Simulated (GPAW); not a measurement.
# Cl (Cmce) in GPAW: settings compared

The runs below take Cl through single point, relaxation of cell and atoms, with LDA, PBEsol, PBEsol+D3, PBEsol+D3(BJ), PBEsol+D3(BJ)+ATM.

Everything below comes from runs of GPAW 26.7.0. Logs are shortened: lines on timing, memory, paths and dates and some standing lists are left out, and cuts for length are marked. The log counts tension as positive stress, the text compression.

### 1 The structure

It takes space group Cmce (No. 64, orthorhombic). Conventional cell: a = 6.290 Å, b = 4.500 Å, c = 8.210 Å, α = 90.00°, β = 90.00°, γ = 90.00°. Cl (site symmetry m) has 1 Cl at 2.02 Å as nearest neighbours.

### 2 Single point, LDA

Contents of run.py:

```python
from ase.dft.bandgap import bandgap
from ase.io import read, write
from ase.units import GPa
from gpaw import GPAW, PW

atoms = read('POSCAR')

calc = GPAW(mode=PW(400),
            xc='LDA',
            kpts={'size': (6, 6, 3), 'gamma': True},
            occupations={'name': 'fermi-dirac', 'width': 0.05},
            nbands=26,
            maxiter=120,
            txt='gpaw.txt')
atoms.calc = calc
energy = atoms.get_potential_energy()
forces = atoms.get_forces()
stress = atoms.get_stress()
calc.write('gs.gpw')
write('result.traj', atoms)
print(f'Energy: {energy:.6f} eV')
print('Forces (eV/A):')
print(forces.round(4))
print('Stress (GPa):', (stress / GPa).round(3))
print('Fermi level:', round(calc.get_fermi_level(), 4), 'eV')
print(f'Gap: {bandgap(calc)[0]:.4f} eV, direct: {bandgap(calc, direct=True)[0]:.4f} eV')
```

Contents of POSCAR:

```
Cl
1.0
    3.1450000000     -2.2500000000      0.0000000000
    3.1450000000      2.2500000000      0.0000000000
    0.0000000000      0.0000000000      8.2100000000
Cl
4
Direct
    0.3700000000      0.6300000000      0.4000000000
    0.1300000000      0.8700000000      0.9000000000
    0.6300000000      0.3700000000      0.6000000000
    0.8700000000      0.1300000000      0.1000000000
```

Potentials or basis: the program's PAW data sets (release 1.2.1) made for this functional, pw.

Launch:

```console
$ OMP_NUM_THREADS=1 python run.py
```

gpaw.txt:

```text
__  _  _
 | _ |_)|_||  |
 |__||  | ||/\| - 26.7.0

Input parameters:
  mode=PW(ecut=400.0),
  kpts=MonkhorstPack(size=(6, 6, 3), gamma=True),
  maxiter=120,
  nbands=26,
  occupations=Occupations(name='fermi-dirac', width=0.05),
  xc=XC(name='LDA')

Diagonalizing LCAO Hamiltonian
Converting LCAO to pw mode

          Cl

        Cl

         Cl

       Cl

Atoms  # Å, Bohr magnetons
|   | symbol |        x |         y |        z |    initial magnetic moments |
|---|--------|----------|-----------|----------|-----------------------------|
| 0 |     Cl | 3.145000 |  0.585000 | 3.284000 | ( 0.0000,  0.0000,  0.0000) |
| 1 |     Cl | 3.145000 |  1.665000 | 7.389000 | ( 0.0000,  0.0000,  0.0000) |
| 2 |     Cl | 3.145000 | -0.585000 | 4.926000 | ( 0.0000,  0.0000,  0.0000) |
| 3 |     Cl | 3.145000 | -1.665000 | 0.821000 | ( 0.0000,  0.0000,  0.0000) |

Unit cell  # Å
| periodic |        x |         y |        z |  lengths |    angles |
|----------|----------|-----------|----------|----------|-----------|
|      yes | 3.145000 | -2.250000 | 0.000000 | 3.866979 | 90.000000 |
|      yes | 3.145000 |  2.250000 | 0.000000 | 3.866979 | 90.000000 |
|      yes | 0.000000 |  0.000000 | 8.210000 | 8.210000 | 71.161476 |

Number of symmetries: 4
Symmetry operations  # r_c * U_cc + t_c -> r_c
|   | kind |            matrix            |
|---|------|------------------------------|
| 0 |  E   |  1, 0, 0,  0, 1, 0,  0, 0, 1 |
| 1 |  C2  |  0, 1, 0,  1, 0, 0,  0, 0,-1 |
| 2 |  σ   |  0,-1, 0, -1, 0, 0,  0, 0, 1 |
| 3 |  i   | -1, 0, 0,  0,-1, 0,  0, 0,-1 |

BZ-sampling:
  Number of BZ points: 108
  Number of IBZ points: 34

  Monkhorst-Pack size: [6, 6, 3]
  Monkhorst-Pack shift: [0.08333333333333333, 0.08333333333333333, 0.0]

K-points  # in reciprocal-cell coordinates
|     |                                coordinates |     weight |
|-----|--------------------------------------------|------------|
|   0 | (  0.00000000,   0.00000000,   0.00000000) | 0.00925926 |
|   1 | (  0.00000000,   0.00000000,   0.33333333) | 0.01851852 |
|   2 | (  0.16666667,  -0.16666667,  -0.33333333) | 0.01851852 |
|   3 | (  0.16666667,  -0.16666667,   0.00000000) | 0.01851852 |
|   4 | (  0.16666667,  -0.16666667,   0.33333333) | 0.01851852 |
|   5 | (  0.16666667,   0.00000000,  -0.33333333) | 0.03703704 |
|   6 | (  0.16666667,   0.00000000,   0.00000000) | 0.03703704 |
|   7 | (  0.16666667,   0.00000000,   0.33333333) | 0.03703704 |
|   8 | (  0.16666667,   0.16666667,   0.00000000) | 0.01851852 |
|   9 | (  0.16666667,   0.16666667,   0.33333333) | 0.03703704 |
| ... |                                            |            |
|  33 | (  0.50000000,   0.50000000,   0.33333333) | 0.01851852 |

Plane wave coefficients: 2146
Cutoff: 400.0 eV

Spin-components: 1 (collinear spins)
Bands:           26
Projectors:      20
Spin-degeneracy: 2
Datatype:        complex128

Parallelization:
  kpt:    1
  domain: 1
  band:   1

Density:
  Valence electrons: 28.0
  Components: 1
  Grid points: [18 18 40]
  Charge: 0.0  # |e|

Potential:
  Grid points: [18 18 40]

species:
  Cl:
    name:    Chlorine
    Z:       17.0
    valence: 7
    core:    10
    charge:  0.0  # [|e|]
    compensation charges:
      type: gauss
      rc: 0.25  # [Å]
      lmax: 2
    cutoffs:
      filter: 1.40  # [Å]
      core: 1.49  # [Å]
    projectors
    | kind |    occ | energy [eV] | rcut [Å] |
    |------|--------|-------------|----------|
    |   3s |  2.000 |     -20.688 |    0.794 |
    |   3p |  5.000 |      -8.701 |    0.794 |
    |    s |        |       6.523 |    0.794 |
    |    p |        |      18.511 |    0.794 |
    |    d |        |       0.000 |    0.794 |

    Using partial waves for Cl as LCAO basis

Reference energy: -50076.518533  # eV

eigensolver:
  PPCG
  Converge bands: occupied
  niter=2

density mixing:
  MSR1-Mixer
  Pratt-step length: 0.05
  Maximum mixing coefficient: 0.75
  Old densities: 10
  SVD Regularization: 0.005
  Good broyden scale: 1.0
  Trust region scale: 1.0
  Backstep threshold: 4.0
  History deletion threshold: 6.0
  Fourier metric: weight=20.0, sigma=0.015

occupation numbers:
  Fermi-Dirac:
    width: 0.0500  # eV

poisson solver:
  ecut: 3200.0  # eV

xc functional:
  name: None

convergence criteria:
- Maximum [total energy] change in last 3 cyles: 0.0005 eV / valence electron
- Maximum integral of absolute [dens]ity change: 0.0001 electrons / valence electron
- Maximum integral of absolute [eigenst]ate change: 4e-08 eV^2 / valence electron
maximum number of iterations: 120

SCF iterations
|iter     | |      energy | eigst |  dens |
|---------|-|-------------|-------|-------|
|iter:   1| |   -9.127752 | -0.05 |       |
|iter:   2| |   -9.090159 | -1.76 | -1.07 |
|iter:   3| |   -8.599160 | -1.83 | -1.10 |
|iter:   4| |   -8.569125 | -2.49 | -1.68 |
|iter:   5| |   -8.568555 | -4.22 | -2.37 |
|iter:   6| |   -8.568521c| -5.43 | -2.65 |
|iter:   7| |   -8.568521c| -6.50 | -3.39 |
|iter:   8| |   -8.568521c| -7.62c| -4.24c|

Converged in 8 steps
Energy contributions relative to reference atoms: (reference = -50076.518533)

Energy contributions:
  Kinetic:           2.235247
  Coulomb:          -1.660678
  Zero:             -0.007718
  External:          0.000000
  Xc:               -9.135372
  Entropy:          -0.000000
  Spinorbit:         0.000000
  ----------------------------
  Free energy:      -8.568521
  Extrapolated:     -8.568521

dipole moment: (0.000015, -0.000000, 0.000019)  # |e|*Ang

Fermi level: 0.854
Eigenvalues  # (at kpt = [0.000, 0.000, 0.000])
| band index |      eig [eV] | occ [0-2] |
|------------|---------------|-----------|
|          0 |       -16.981 |     2.000 |
|        ... |               |           |
|          6 |        -3.069 |     2.000 |
|          7 |        -2.925 |     2.000 |
|          8 |        -2.565 |     2.000 |
|          9 |        -2.556 |     2.000 |
|         10 |        -1.145 |     2.000 |
|         11 |        -0.829 |     2.000 |
[... 8 lines left out ...]
|         20 |         9.342 |     0.000 |
|         21 |         9.682 |     0.000 |
|        ... |               |           |
|         25 |        11.666 |     0.000 |

Gap: 2.331 eV
Transition (v -> c):
  (s=0, k=32, n=13, [0.50, 0.50, 0.00]) -> (s=0, k=0, n=14, [0.00, 0.00, 0.00])
Direct/indirect transitions are different
Direct gap: 2.386 eV
Transition at: (s=0, k=0, n=13, [0.00, 0.00, 0.00])

Forces  # eV/Ang
|       x |        y |        z |
|---------|----------|----------|
| 0.00000 | -0.13957 |  0.01699 |  # Cl   0
| 0.00000 |  0.13737 |  0.01233 |  # Cl   1
| 0.00000 |  0.13957 | -0.01699 |  # Cl   2
| 0.00000 | -0.13737 | -0.01233 |  # Cl   3

Stress tensor  # eV/Ang^3
|        x |        y |        z |
|----------|----------|----------|
| 0.009308 | 0.000000 | 0.000000 |
| 0.000000 | 0.018125 | 0.000002 |
| 0.000000 | 0.000002 | 0.020710 |

# Writing to gs.gpw (mode='')
```

stdout:

```text
Energy: -8.568521 eV
Forces (eV/A):
[[ 0.     -0.1396  0.017 ]
 [ 0.      0.1374  0.0123]
 [ 0.      0.1396 -0.017 ]
 [ 0.     -0.1374 -0.0123]]
Stress (GPa): [1.491 2.904 3.318 0.    0.    0.   ]
Fermi level: 0.8545 eV
Gap: 2.3315 eV, direct: 2.3863 eV
```

Run time: 29 s. Hardware: 1 thread of AMD EPYC 7R43 (Zen 3), shared host; peak memory 0.18 GiB.

The run converged, but some of its settings lie outside the range that counts as converged, so its numbers aren't taken as properties of the crystal.

What came out:

```
Free energy            : -8.5685 eV
Pressure               : -2.6 GPa
Largest force          : 0.141 eV/Å
Band gap on the k mesh : 2.33 eV, indirect (least direct gap 2.39 eV)
```

Caveat: the cutoff is short for stress and forces, so pressures can be off by a GPa or more; an odd mesh through Γ misses points on the zone boundary, where band edges often lie.

### 3 Relaxation of cell and atoms, PBEsol

Contents of run.py:

```python
from ase import Atoms
from ase.filters import FrechetCellFilter
from ase.io import write
from ase.optimize import BFGS
from gpaw import GPAW, PW, setup_paths

setup_paths.insert(0, '.')

atoms = Atoms(['Cl', 'Cl', 'Cl', 'Cl'],
              cell=[[3.145, -2.25, 0.0],
                    [3.145, 2.25, 0.0],
                    [0.0, 0.0, 8.21]],
              scaled_positions=[[0.37, 0.63, 0.4],
                                [0.13, 0.87, 0.9],
                                [0.63, 0.37, 0.6],
                                [0.87, 0.13, 0.1]],
              pbc=True)

calc = GPAW(mode=PW(600),
            xc='PBEsol',
            kpts={'size': (5, 5, 3), 'gamma': True},
            occupations={'name': 'fermi-dirac', 'width': 0.05},
            nbands=26,
            convergence={'density': 1e-05, 'forces': 0.0001},
            maxiter=150,
            txt='gpaw.txt')
atoms.calc = calc
opt = BFGS(FrechetCellFilter(atoms), trajectory='relax.traj', logfile='-')
done = opt.run(fmax=0.02, steps=60)
calc.write('gs.gpw')
write('result.traj', atoms)
print('Converged:', done)
print('Cell:', atoms.cell.cellpar().round(4))
print('Volume:', round(atoms.get_volume(), 4))
print(atoms.get_scaled_positions().round(5))
```

Potentials or basis: PAW data sets generated in the run's folder for this functional, pw.

Launch:

```console
$ gpaw-setup -f PBEsol Cl
$ OMP_NUM_THREADS=1 python run.py
```

Run time: 7.5 min. Hardware: 1 thread of Intel Xeon 6975P-C (Granite Rapids), shared host; peak memory 0.28 GiB.

Results (log left out):

```
Free energy                            : -7.8729 eV
Relaxed volume                         : 26.20 Å³/atom
Relaxed cell                           : a = 3.912 Å, b = 3.912 Å, c = 7.970 Å, α = 90.00°, β = 90.00°, γ = 59.22°
Space group after relaxing (to 0.05 Å) : Cmce (No. 64)
Energy gained by relaxing              : 27.0 meV/atom
Ionic steps                            : 23
Pressure after relaxing                : 0.0 GPa
Band gap on the k mesh                 : 1.99 eV, direct
```

Forces in eV/Å, atoms in the order of the input:
```
Cl   0.000 -0.003  0.001
Cl   0.000  0.002  0.002
Cl   0.000  0.003 -0.001
Cl   0.000 -0.002 -0.002
```

The path:
```csv
step,energy change (eV),largest force (eV/Å),pressure (GPa),volume (Å³)
1,0.0000,0.1229,-0.86,116.19
2,-0.0022,0.0974,-0.72,116.00
3,-0.0084,0.2551,-0.23,114.98
4,-0.0140,0.3647,0.02,113.98
5,-0.0353,0.6125,0.76,109.44
6,-0.0478,0.5310,1.00,106.05
7,-0.0602,0.2680,0.44,105.91
8,-0.0656,0.0617,-0.18,106.41
9,-0.0660,0.0699,-0.22,106.11
10,-0.0673,0.1097,-0.30,105.52
11,-0.0709,0.1931,-0.39,104.13
12,-0.0778,0.2729,-0.41,101.79
13,-0.0841,0.2603,-0.29,99.94
14,-0.0887,0.1564,-0.09,99.91
15,-0.0914,0.0194,0.22,100.45
16,-0.0916,0.0218,0.18,100.49
17,-0.0922,0.0451,0.08,100.60
18,-0.0940,0.0858,-0.06,100.97
19,-0.0975,0.1309,-0.24,101.81
20,-0.1018,0.1456,-0.34,103.03
21,-0.1059,0.1019,-0.27,104.14
22,-0.1079,0.0223,-0.07,104.74
23,-0.1081,0.0030,-0.01,104.78
```

Final structure:
```
Cl
1.0
     3.40119   -1.93281   -0.00003
     3.40119    1.93281    0.00003
     0.00000    0.00007    7.96955
Cl
4
Cartesian
  3.4012 0.4974 3.0945
  3.4012 1.4358 7.0792
  3.4012 -0.4973 4.8750
  3.4012 -1.4357 0.8904
```

Levels at points of the mesh, in eV from the valence-band top:
```tsv
k point	band 11	band 12	band 13	band 14	band 15	band 16	band 17	band 18
(0.00, 0.00, 0.00)	-1.24	-0.50	-0.46	0.00	1.99	2.97	6.43	6.84
```

Caveat: the real-space grid changes only in steps as the cell moves; an odd mesh through Γ misses points on the zone boundary, where band edges often lie.

### 4 Relaxation of cell and atoms, PBEsol+D3

Edit run.py of step 3 so:

```diff
@@ -1,2 +1,3 @@
 from ase import Atoms
+from ase.calculators.mixing import SumCalculator
 from ase.filters import FrechetCellFilter
@@ -4,2 +5,3 @@
 from ase.optimize import BFGS
+from dftd3.ase import DFTD3
 from gpaw import GPAW, PW, setup_paths
@@ -26,3 +28,3 @@
             txt='gpaw.txt')
-atoms.calc = calc
+atoms.calc = SumCalculator([calc, DFTD3(method='pbesol', damping='d3zero')])
 opt = BFGS(FrechetCellFilter(atoms), trajectory='relax.traj', logfile='-')
```

Launch:

```console
$ gpaw-setup -f PBEsol Cl
$ OMP_NUM_THREADS=1 python run.py
```

Wall time 9.2 min (1 thread of Intel Xeon 6975P-C (Granite Rapids), shared host); peak memory 0.33 GiB.

The run converged. Its results:

- Free energy: -8.2683 eV
- Relaxed volume: 23.60 Å³/atom
- Relaxed cell: a = 3.667 Å, b = 3.667 Å, c = 7.884 Å, α = 90.00°, β = 90.00°, γ = 62.97°
- Space group after relaxing (to 0.05 Å): Cmce (No. 64)
- Energy gained by relaxing: 37.8 meV/atom
- Ionic steps: 29
- Pressure after relaxing: 0.0 GPa
- Largest force after relaxing: 0.004 eV/Å
- Band gap on the k mesh: 2.00 eV, direct
- Dispersion energy per atom: -0.108 eV

Forces on the atoms (eV/Å):
```
Cl   0.000 -0.001  0.003
Cl   0.000  0.003  0.002
Cl   0.000  0.001 -0.003
Cl   0.000 -0.003 -0.002
```

The path:
```csv
step,energy change (eV),largest force (eV/Å),pressure (GPa),volume (Å³)
1,0.0000,0.1162,-1.45,116.19
2,-0.0036,0.0840,-1.29,115.86
3,-0.0157,0.3566,-0.58,113.85
4,-0.0265,0.5164,-0.21,111.85
5,-0.0639,0.8755,1.09,103.06
6,-0.0863,0.7143,1.28,99.14
7,-0.1136,0.2164,0.23,98.26
8,-0.1175,0.1002,-0.28,98.64
9,-0.1183,0.1118,-0.36,98.27
10,-0.1211,0.1714,-0.50,97.35
11,-0.1262,0.2423,-0.57,95.62
12,-0.1315,0.2422,-0.43,93.66
13,-0.1351,0.1516,-0.16,93.04
14,-0.1375,0.0280,0.12,93.33
15,-0.1379,0.0222,0.14,93.55
16,-0.1384,0.0328,0.16,93.75
17,-0.1399,0.0662,0.19,94.22
18,-0.1425,0.1016,0.21,94.86
19,-0.1466,0.1087,0.16,95.62
20,-0.1496,0.0602,0.06,95.93
21,-0.1500,0.0230,0.00,95.72
22,-0.1499,0.0094,-0.04,95.36
23,-0.1497,0.0184,-0.05,95.16
24,-0.1497,0.0244,-0.05,95.02
25,-0.1497,0.0359,-0.06,94.70
26,-0.1498,0.0455,-0.06,94.35
27,-0.1504,0.0456,-0.05,94.06
28,-0.1509,0.0265,-0.03,94.17
29,-0.1513,0.0037,0.00,94.41
```

Final structure:
```yaml
crystal:
  lattice:
    - [3.12666, -1.91502, -0.00003]
    - [3.12666, 1.91502, 0.00003]
    - [0.00000, 0.00008, 7.88386]
  atoms:
    - { symbol: Cl, position: [0.36741, 0.63259, 0.38781] }
    - { symbol: Cl, position: [0.13269, 0.86731, 0.88784] }
    - { symbol: Cl, position: [0.63259, 0.36741, 0.61219] }
    - { symbol: Cl, position: [0.86731, 0.13269, 0.11216] }
```

Levels at points of the mesh, in eV from the valence-band top:
```
           k point  band 11  band 12  band 13  band 14  band 15  band 16  band 17  band 18
(0.00, 0.00, 0.00)    -1.29    -0.58    -0.28     0.00     2.00     2.99     6.87     6.94
```

Caveat: the real-space grid changes only in steps as the cell moves; the volume moved by over 15 % at a fixed basis, so the end points are rough; an odd mesh through Γ misses points on the zone boundary, where band edges often lie.

### 5 Relaxation of cell and atoms, PBEsol+D3(BJ)

Edit run.py of step 4 so:

```diff
@@ -28,3 +28,3 @@
             txt='gpaw.txt')
-atoms.calc = SumCalculator([calc, DFTD3(method='pbesol', damping='d3zero')])
+atoms.calc = SumCalculator([calc, DFTD3(method='pbesol', damping='d3bj')])
 opt = BFGS(FrechetCellFilter(atoms), trajectory='relax.traj', logfile='-')
```

Launch:

```console
$ gpaw-setup -f PBEsol Cl
$ OMP_NUM_THREADS=1 python run.py
```

Wall time 8.2 min (1 thread of Intel Xeon 6975P-C (Granite Rapids), shared host); peak memory 0.3 GiB.

The run converged. Its results:

```
Free energy                            : -8.4268 eV
Relaxed volume                         : 23.63 Å³/atom
Relaxed cell                           : a = 3.699 Å, b = 3.699 Å, c = 7.825 Å, α = 90.00°, β = 90.00°, γ = 62.01°
Space group after relaxing (to 0.05 Å) : Cmce (No. 64)
Energy gained by relaxing              : 45.9 meV/atom
Ionic steps                            : 24
Pressure after relaxing                : 0.0 GPa
Largest force after relaxing           : 0.016 eV/Å
Band gap on the k mesh                 : 2.01 eV, direct
Dispersion energy per atom             : -0.147 eV
```

Forces in eV/Å, atoms in the order of the input:
```
Cl   0.000 -0.011  0.012
Cl   0.000  0.011  0.012
Cl   0.000  0.011 -0.012
Cl   0.000 -0.011 -0.012
```

Stress tensor (GPa, compression positive):
```
-0.12  0.00  0.00
 0.00 -0.07  0.00
 0.00  0.00  0.06
```

Step by step:
```
step  energy change (eV)  largest force (eV/Å)  pressure (GPa)  volume (Å³)
   1              0.0000                0.1266           -1.52       116.19
   2             -0.0042                0.1004           -1.35       115.85
   3             -0.0206                0.4189           -0.54       113.50
   4             -0.0354                0.6054           -0.11       111.18
   5             -0.0802                0.9817            1.47       101.33
   6             -0.1066                0.7168            1.16        99.67
   7             -0.1377                0.0900           -0.47        99.84
   8             -0.1383                0.1308           -0.23        98.07
   9             -0.1399                0.1242           -0.32        98.21
  10             -0.1520                0.1443           -0.79        98.00
  11             -0.1618                0.1713           -0.87        96.31
  12             -0.1672                0.1256           -0.42        93.63
  13             -0.1685                0.0464            0.04        92.53
  14             -0.1688                0.0183            0.14        92.54
  15             -0.1690                0.0167            0.18        92.57
  16             -0.1702                0.0587            0.32        92.73
  17             -0.1725                0.1068            0.44        93.04
  18             -0.1774                0.1381            0.48        93.76
  19             -0.1824                0.0872            0.27        94.78
  20             -0.1835                0.0504            0.12        95.02
  21             -0.1838                0.0139            0.00        94.88
  22             -0.1837                0.0081           -0.04        94.73
  23             -0.1837                0.0104           -0.04        94.68
  24             -0.1836                0.0164           -0.04        94.52
```

Final structure:
```xyz
4
Lattice="3.1702 -1.9050 0.0000 3.1702 1.9050 0.0000 0.0000 0.0000 7.8254" Properties=species:S:1:pos:R:3 pbc="T T T"
Cl    3.1702    0.5151    3.0301
Cl    3.1702    1.3901    6.9427
Cl    3.1702   -0.5150    4.7953
Cl    3.1702   -1.3901    0.8826
```

Levels at points of the mesh, in eV from the valence-band top:
```tsv
k point	band 11	band 12	band 13	band 14	band 15	band 16	band 17	band 18
(0.00, 0.00, 0.00)	-1.34	-0.61	-0.35	0.00	2.01	2.96	6.80	6.96
```

Caveat: the real-space grid changes only in steps as the cell moves; the volume moved by over 15 % at a fixed basis, so the end points are rough; an odd mesh through Γ misses points on the zone boundary, where band edges often lie.

(Part 1 of 2 ends here.)
